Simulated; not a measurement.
Crystal: ScS.

```xyz
2
Lattice="0.0000 2.5830 2.5830 2.5830 0.0000 2.5830 2.5830 2.5830 0.0000" Properties=species:S:1:pos:R:3 pbc="T T T"
Sc    2.5830    2.5830    2.5830
S     0.0000    0.0000    0.0000
```

```yaml
Program: an electronic-structure code
Task: relaxation of cell and atoms
Functional: revPBE
Dispersion: D3(BJ)
Potentials_or_basis: all-electron LAPW, scalar-relativistic
Basis_error_allowed: 0.001 eV/atom
k_mesh: 9 × 9 × 9
Occupations: fermi-dirac, width 0.05 eV
Spin: no spin polarisation
```

At the start: volume 17.23 Å³/atom.

Question: Where does the relaxation end?

Answer: Over 4 steps the energy falls by 5.1 meV/atom and the volume is 16.73 Å³/atom (-2.9 %); space group Fm-3m (No. 225, to 0.05 Å).

The path:
```
step  energy change (eV)  largest force (eV/Å)  volume (Å³)
   1              0.0000                0.0000        34.47
   2             -0.0102                0.0000        33.38
   3             -0.0102                0.0000        33.45
   4             -0.0102                0.0000        33.45
```

Final structure:
```xyz
2
Lattice="0.0000 2.5574 2.5574 2.5574 0.0000 2.5574 2.5574 2.5574 0.0000" Properties=species:S:1:pos:R:3 pbc="T T T"
Sc    2.5574    2.5574    2.5574
S     0.0000    0.0000    0.0000
```

The revPBE+D3(BJ) cell relaxation behind this (2 atoms in its input) took 14 s on one thread of Intel Xeon Platinum 8259CL (Skylake/Cascade Lake), with a peak memory of 0.31 GiB. Launch command: `dft run input.yaml --threads 1 --pin off --max-ram 3072MiB --backend cpu --events-out ev --progress --plain --runs-dir out`. The host was shared with other jobs. The program was a development build.
